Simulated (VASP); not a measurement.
# Li2Se (Fm-3m) in VASP: a series of runs, part 2 of 2

VASP 6.6.1.

### 4 Band structure, r2SCAN

INCAR reads:

```
PREC     = Accurate       # precision mode
ENCUT    = 520            # plane-wave cutoff, eV
EDIFF    = 1E-6           # SCF threshold, eV
ISMEAR   = -1             # smearing method
SIGMA    = 0.05           # smearing width, eV
LREAL    = F              # projectors in reciprocal space
LASPH    = T              # aspherical terms in the spheres
NELM     = 100            # most SCF steps
ALGO     = Normal         # electronic algorithm
ISIF     = 2              # what is computed and relaxed
LWAVE    = F              # write WAVECAR
LCHARG   = F              # write CHGCAR
METAGGA  = R2SCAN         # meta-GGA
LMIXTAU  = T            
NBANDS   = 13             # bands
```

KPOINTS reads:

```
Automatic mesh
0
Gamma
  8 8 8
```

POSCAR reads:

```
Li2Se
1.0
    0.0000000000      3.0025000000      3.0025000000
    3.0025000000      0.0000000000      3.0025000000
    3.0025000000      3.0025000000      0.0000000000
Se Li
1 2
Direct
    0.0000000000      0.0000000000      0.0000000000
    0.7500000000      0.7500000000      0.7500000000
    0.2500000000      0.2500000000      0.2500000000
```

KPOINTS_OPT reads:

```
path GXWKGLUWLK,UX
10
line-mode
reciprocal
 0.0000000000  0.0000000000  0.0000000000  G
 0.5000000000  0.0000000000  0.5000000000  X

 0.5000000000  0.0000000000  0.5000000000  X
 0.5000000000  0.2500000000  0.7500000000  W

 0.5000000000  0.2500000000  0.7500000000  W
 0.3750000000  0.3750000000  0.7500000000  K

 0.3750000000  0.3750000000  0.7500000000  K
 0.0000000000  0.0000000000  0.0000000000  G

 0.0000000000  0.0000000000  0.0000000000  G
 0.5000000000  0.5000000000  0.5000000000  L

 0.5000000000  0.5000000000  0.5000000000  L
 0.6250000000  0.2500000000  0.6250000000  U

 0.6250000000  0.2500000000  0.6250000000  U
 0.5000000000  0.2500000000  0.7500000000  W

 0.5000000000  0.2500000000  0.7500000000  W
 0.5000000000  0.5000000000  0.5000000000  L

 0.5000000000  0.5000000000  0.5000000000  L
 0.3750000000  0.3750000000  0.7500000000  K

 0.6250000000  0.2500000000  0.6250000000  U
 0.5000000000  0.0000000000  0.5000000000  X
```

Started as:

```
cat potpaw_PBE.64/Se/POTCAR potpaw_PBE.64/Li_sv/POTCAR > POTCAR
mpirun -np 1 vasp_std > vasp.out
```

Run time: 3.2 min. Hardware: 1 thread of Intel Xeon Platinum 8259CL at 2.50GHz (Skylake/Cascade Lake), shared host; peak memory 0.19 GiB.

It converged, with:

```yaml
Free_energy: -23.4343 eV
Band_gap_on_the_k_mesh: 3.46 eV, indirect (least direct gap 4.14 eV)
Band_gap_along_the_path: 3.46 eV, indirect (least direct gap 4.14 eV)
```

Levels at the corners of the path, in eV from the valence-band top:
| point | band 4 | band 5 | band 6 | band 7 | band 8 | band 9 |
| --- | --- | --- | --- | --- | --- | --- |
| Γ | 0.00 | 0.00 | 0.00 | 4.14 | 6.31 | 6.31 |
| X | -2.25 | -1.43 | -1.43 | 3.46 | 6.98 | 11.32 |
| X | -2.25 | -1.43 | -1.43 | 3.46 | 6.98 | 11.32 |
| W | -1.88 | -1.88 | -1.74 | 5.62 | 7.16 | 8.89 |
| W | -1.88 | -1.88 | -1.74 | 5.62 | 7.16 | 8.89 |
| K | -2.07 | -2.03 | -1.16 | 4.64 | 8.04 | 9.34 |
| K | -2.07 | -2.03 | -1.16 | 4.64 | 8.04 | 9.34 |
| Γ | 0.00 | 0.00 | 0.00 | 4.14 | 6.31 | 6.31 |
| Γ | 0.00 | 0.00 | 0.00 | 4.14 | 6.31 | 6.31 |
| L | -2.89 | -0.52 | -0.52 | 5.95 | 6.60 | 6.60 |
| L | -2.89 | -0.52 | -0.52 | 5.95 | 6.60 | 6.60 |
| U | -2.07 | -2.03 | -1.16 | 4.64 | 8.04 | 9.34 |
| U | -2.07 | -2.03 | -1.16 | 4.64 | 8.04 | 9.34 |
| W | -1.88 | -1.88 | -1.74 | 5.62 | 7.16 | 8.89 |
| W | -1.88 | -1.88 | -1.74 | 5.62 | 7.16 | 8.89 |
| L | -2.89 | -0.52 | -0.52 | 5.95 | 6.60 | 6.60 |
| L | -2.89 | -0.52 | -0.52 | 5.95 | 6.60 | 6.60 |
| K | -2.07 | -2.03 | -1.16 | 4.64 | 8.04 | 9.34 |
| U | -2.07 | -2.03 | -1.16 | 4.64 | 8.04 | 9.34 |
| X | -2.25 | -1.43 | -1.43 | 3.46 | 6.98 | 11.32 |

Caveat: the cutoff is under 1.25 times the usual one of these potentials, so pressure, stress and relaxed cells hold a basis-set (Pulay) error; the PAW data sets were made with another functional, which shifts forces and pressure a little. r2SCAN opens gaps a little over a GGA but as a rule still falls short of measured ones.

### 5 Band structure, r2SCAN, spin-orbit coupling, no magnetisation

INCAR reads:

```
SYSTEM = Li2Se
  PREC = Accurate
  ENCUT = 520
  EDIFF = 1E-7
  ISMEAR = -1
  SIGMA = 0.05
  LREAL = .False.
  LASPH = .True.
  NELM = 100
  ALGO = Normal
  ISIF = 2
  LWAVE = .False.
  LCHARG = .False.
  MAGMOM = 0 0 0 0 0 0 0 0 0
  LORBIT = 11
  LSORBIT = .True.
  GGA_COMPAT = .False.
  METAGGA = R2SCAN
  LMIXTAU = .True.
```

KPOINTS reads:

```
Automatic mesh
0
Gamma
  6 6 6
  0 0 0
```

POSCAR is that of step 4.

Edit KPOINTS_OPT of step 4 so:

```diff
@@ -1,3 +1,3 @@
 path GXWKGLUWLK,UX
-10
+20
 line-mode
```

Started as:

```
cat potpaw_PBE.64/Se/POTCAR potpaw_PBE.64/Li_sv/POTCAR > POTCAR
mpirun -np 1 vasp_ncl > vasp.out
```

It took 24 min on 1 thread of Intel Xeon Platinum 8259CL at 2.50GHz (Skylake/Cascade Lake), shared host; peak memory 0.38 GiB.

Results (log left out):

| Property | Result |
| --- | --- |
| Free energy | -23.4506 eV |
| Valence electrons inside the program's atomic spheres | Se 3.98; Li 2.03 |

Caveat: the cutoff is under 1.25 times the usual one of these potentials, so pressure, stress and relaxed cells hold a basis-set (Pulay) error; the PAW data sets were made with another functional, which shifts forces and pressure a little.

### 6 Band structure, SCAN

INCAR reads:

```
PREC = Accurate
ENCUT = 520
EDIFF = 1E-7
ISMEAR = -1
SIGMA = 0.05
LREAL = F
LASPH = T
NELM = 100
ALGO = Normal
ISIF = 2
LWAVE = F
LCHARG = F
METAGGA = SCAN
LMIXTAU = T
NBANDS = 13
```

KPOINTS reads:

```
regular mesh
0
Gamma
  8 8 8
```

POSCAR is that of step 5.

Edit KPOINTS_OPT of step 5 so:

```diff
@@ -1,3 +1,3 @@
 path GXWKGLUWLK,UX
-20
+15
 line-mode
```

Potentials or basis: VASP PAW PBE potentials, release 64 (Se, Li_sv).

Started as:

```
cat potpaw_PBE.64/Se/POTCAR potpaw_PBE.64/Li_sv/POTCAR > POTCAR
mpirun -np 1 vasp_std > vasp.out
```

OUTCAR:

```text
PREC = Accurate
   ENCUT = 520
   EDIFF = 1E-7
   ISMEAR = -1
   LREAL = F
   LASPH = T
   NELM = 100
   ISIF = 2
   METAGGA = SCAN

 ion  position               nearest neighbor table
   1  0.000  0.000  0.000-   2 2.60   3 2.60   2 2.60   2 2.60   2 2.60   3 2.60   3 2.60   3 2.60

   2  0.750  0.750  0.750-   1 2.60   1 2.60   1 2.60   1 2.60
   3  0.250  0.250  0.250-   1 2.60   1 2.60   1 2.60   1 2.60

[... 578 lines left out ...]
------------------------ aborting loop because EDIFF is reached ----------------------------------------

  FORCE on cell =-STRESS in cart. coord.  units (eV):
  Direction    XX          YY          ZZ          XY          YZ          ZX
  --------------------------------------------------------------------------------------
  -------------------------------------------------------------------------------------
  Total       -0.2652386     -0.2652386     -0.2652386      0.0000000      0.0000000     -0.0000000
  in kB       -7.8499745     -7.8499745     -7.8499745      0.0000000      0.0000000     -0.0000000
  external PRESSURE =      -7.8499745 kB  Pullay stress =       0.0000000 kB

 VOLUME and BASIS-vectors are now :
 -----------------------------------------------------------------------------
  energy-cutoff  :      520.00
  volume of cell :       54.14
      direct lattice vectors                 reciprocal lattice vectors
     0.000000000  3.002500000  3.002500000    -0.166527893  0.166527893  0.166527893
     3.002500000  0.000000000  3.002500000     0.166527893 -0.166527893  0.166527893
     3.002500000  3.002500000  0.000000000     0.166527893  0.166527893 -0.166527893

 POSITION                                       TOTAL-FORCE (eV/Angst)
 -----------------------------------------------------------------------------------
      0.00000      0.00000      0.00000         0.000000      0.000000      0.000000
      4.50375      4.50375      4.50375        -0.000000     -0.000000     -0.000000
      1.50125      1.50125      1.50125         0.000000      0.000000      0.000000
 -----------------------------------------------------------------------------------
    total drift:                                0.000000     -0.000000      0.000000

  FREE ENERGIE OF THE ION-ELECTRON SYSTEM (eV)
  ---------------------------------------------------
  free  energy   TOTEN  =       -29.1814105958 eV

  energy  without entropy=      -29.1814105958  energy(sigma->0) =      -29.18141060
```

Wall time 4 min (1 thread of Intel Xeon Platinum 8259CL at 2.50GHz (Skylake/Cascade Lake), shared host); peak memory 0.19 GiB.

Results:

```
Free energy             : -29.1814 eV
Band gap on the k mesh  : 3.46 eV, indirect (least direct gap 4.13 eV)
Band gap along the path : 3.46 eV, indirect (least direct gap 4.13 eV)
```

Levels at the corners of the path, in eV from the valence-band top:
```tsv
point	band 2	band 3	band 4	band 5	band 6	band 7	band 8	band 9	band 10	band 11
Γ	-46.19	-11.81	0.00	0.00	0.00	4.13	6.33	6.33	6.33	11.24
X	-46.20	-11.32	-2.24	-1.43	-1.43	3.46	7.01	11.27	11.27	12.54
X	-46.20	-11.32	-2.24	-1.43	-1.43	3.46	7.01	11.27	11.27	12.54
W	-46.20	-11.32	-1.87	-1.87	-1.73	5.60	7.16	8.91	8.91	12.10
W	-46.20	-11.32	-1.87	-1.87	-1.73	5.60	7.16	8.91	8.91	12.10
K	-46.20	-11.33	-2.07	-2.03	-1.16	4.63	8.06	9.33	9.68	10.72
K	-46.20	-11.33	-2.07	-2.03	-1.16	4.63	8.06	9.33	9.68	10.72
Γ	-46.19	-11.81	0.00	0.00	0.00	4.13	6.33	6.33	6.33	11.24
Γ	-46.19	-11.81	0.00	0.00	0.00	4.13	6.33	6.33	6.33	11.24
L	-46.20	-11.44	-2.88	-0.52	-0.52	5.97	6.61	6.61	8.55	12.58
L	-46.20	-11.44	-2.88	-0.52	-0.52	5.97	6.61	6.61	8.55	12.58
U	-46.20	-11.33	-2.07	-2.03	-1.16	4.63	8.06	9.33	9.68	10.72
U	-46.20	-11.33	-2.07	-2.03	-1.16	4.63	8.06	9.33	9.68	10.72
W	-46.20	-11.32	-1.87	-1.87	-1.73	5.60	7.16	8.91	8.91	12.10
W	-46.20	-11.32	-1.87	-1.87	-1.73	5.60	7.16	8.91	8.91	12.10
L	-46.20	-11.44	-2.88	-0.52	-0.52	5.97	6.61	6.61	8.55	12.58
L	-46.20	-11.44	-2.88	-0.52	-0.52	5.97	6.61	6.61	8.55	12.58
K	-46.20	-11.33	-2.07	-2.03	-1.16	4.63	8.06	9.33	9.68	10.72
U	-46.20	-11.33	-2.07	-2.03	-1.16	4.63	8.06	9.33	9.68	10.72
X	-46.20	-11.32	-2.24	-1.43	-1.43	3.46	7.01	11.27	11.27	12.54
```

Caveat: the cutoff is under 1.25 times the usual one of these potentials, so pressure, stress and relaxed cells hold a basis-set (Pulay) error; the PAW data sets were made with another functional, which shifts forces and pressure a little.

### 7 Summary

| level | spin | k mesh | grid for exact exchange (PRECFOCK) | exchange at q = 0 | mesh quality | gap on the mesh (eV) |
| --- | --- | --- | --- | --- | --- | --- |
| HSE03 | off | 4 × 4 × 4 | Fast | - | coarse | 3.65 |
| r2SCAN0 | off | 4 × 4 × 4 | Fast | truncated | coarse | 4.81 |
| r2SCAN | off | 8 × 8 × 8 | - | - | not flagged | 3.46 |
| r2SCAN | SOC, no magnetisation | 6 × 6 × 6 | - | - | not flagged | - |
| SCAN | off | 8 × 8 × 8 | - | - | not flagged | 3.46 |

Alike in all rows: task band structure; potentials or basis VASP PAW PBE potentials, release 64 (Se, Li_sv); cell as given; cutoff (eV) 520; smearing fermi-dirac 0.05 eV.

Caveats: some runs use coarse meshes; the cutoff is under 1.25 times the usual one of these potentials, so pressure, stress and relaxed cells hold a basis-set (Pulay) error; the PAW data sets were made with another functional, which shifts forces and pressure a little.

Absolute energies hang on the potentials; compare differences alone.
